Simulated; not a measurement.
CuPd (R-3m); total moment held at 0.3 μB.

```yaml
crystal:
  lattice:
    - [1.35458, 0.78207, 4.21895]
    - [-1.35458, 0.78207, 4.21895]
    - [0.00000, -1.56413, 4.21895]
  atoms:
    - { symbol: Cu, position: [0.00000, 0.00000, 0.00000] }
    - { symbol: Pd, position: [0.50000, 0.50000, 0.50000] }
```

The geometry is a structure from the Materials Project, held fixed and not relaxed.

Functional, mesh and filling: PBE, 14×14×14 k mesh, Fermi–Dirac smearing of 0.05 eV. PAW means the program on its default frozen-core files. Site moments are integrated in spheres about the atoms. Start moments (μB): Cu1 0.15, Pd2 0.15.

Iteration by iteration:

```csv
iteration,Harris–Foulkes energy less the last (meV),density residual (eV),M (μB),∫|m| (μB)
1,-2006.611,9.8e+00,0.3000,0.3000
2,-513.134,2.5e+00,0.3000,0.3000
3,-60.235,4.8e-01,0.3000,0.3000
4,-19.763,1.1e-01,0.3000,0.3000
5,-0.808,4.6e-02,0.3000,0.3000
6,-1.052,6.5e-03,0.3000,0.3000
7,0.011,1.9e-04,0.3000,0.3000
8,0.003,1.0e-05,0.3000,0.3000
9,0.000,2.4e-06,0.3000,0.3000
10,0.000,3.8e-08,0.3000,0.3000
11,0.000,1.7e-09,0.3000,0.3000
```

Site moments (μB): Cu1 0.06, Pd2 0.22. Cell moment 0.30 μB.

The runs typed with the search for lower states off end where their start leads. None of this fixes the real material's magnetic order: only patterns that fit the cell were computed, at zero temperature, with a functional that can overstate moments.

Cost: the run behind this (2 atoms in its input) took 20 s on one thread of Intel Xeon Platinum 8488C (Sapphire Rapids), with a peak memory of 0.59 GiB. The command was `dft run input.yaml --threads 1 --pin off --max-ram 3072MiB --backend cpu --events-out ev --progress --plain --runs-dir out`. The host was shared, and the program was a development build.
